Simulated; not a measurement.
# YAs: elastic constants from stress and strain

```
CELL_PARAMETERS angstrom
0.00000 2.89300 2.89300
2.89300 0.00000 2.89300
2.89300 2.89300 0.00000
ATOMIC_POSITIONS crystal
Y 0.00000 0.00000 0.00000
As 0.50000 0.50000 0.50000
```

Atom numbers follow the list: Y1, As2.

The cell is COD entry 9008767, as deposited and not checked against the literature; nothing was relaxed.

Theory: DFT, PBE, all-electron LAPW, scalar-relativistic.

Settings: a Γ-centred 10×10×10 k mesh, Fermi–Dirac smearing of 0.05 eV, basis error target 1 meV/atom, no spin polarisation.

The unstrained cell is at 1.62 GPa. Large strains and very small stresses are left out. Each strain is applied once, with fractional coordinates held (clamped ions), and σ below is the change of stress, positive in tension. One finite strain gives stress–strain coefficients at this pressure with an error of the order of the strain times third-order constants, a few per cent for each per cent of strain. In a metal the k mesh adds noise of tens of per cent to soft shears.

(1) With x and y strained by -1.5 %, z held, the run gives σxx = -3.63 GPa, σzz = -0.81 GPa and εxx = εyy = -0.0150. Which stiffness follows?

(2) Estimate the stiffness probed by this change, and the stress that it gives: xy engineering shear strain of +1 %.

(3) What do those two numbers (x and y strained by -1.5 %, z held) give for C11, and is the cell stable to tetragonal shear?

Results:

(1) C12 = σzz/(2εxx) = 27 GPa and C11 + C12 = σxx/εxx = 242 GPa.

(2) σxy = 0.38 GPa and γxy = 2εxy = 0.0100, so C44 (clamped ions) = σxy/γxy = 38 GPa.

(3) C11 = 242 − 27 = 215 GPa and C11 − C12 = 188 GPa: positive, so stable to it.

Cost: 3 timed runs behind this (inputs of 2 atoms) took 12 to 30 s of wall time each, on one thread (processor not recorded). The program was a development build.
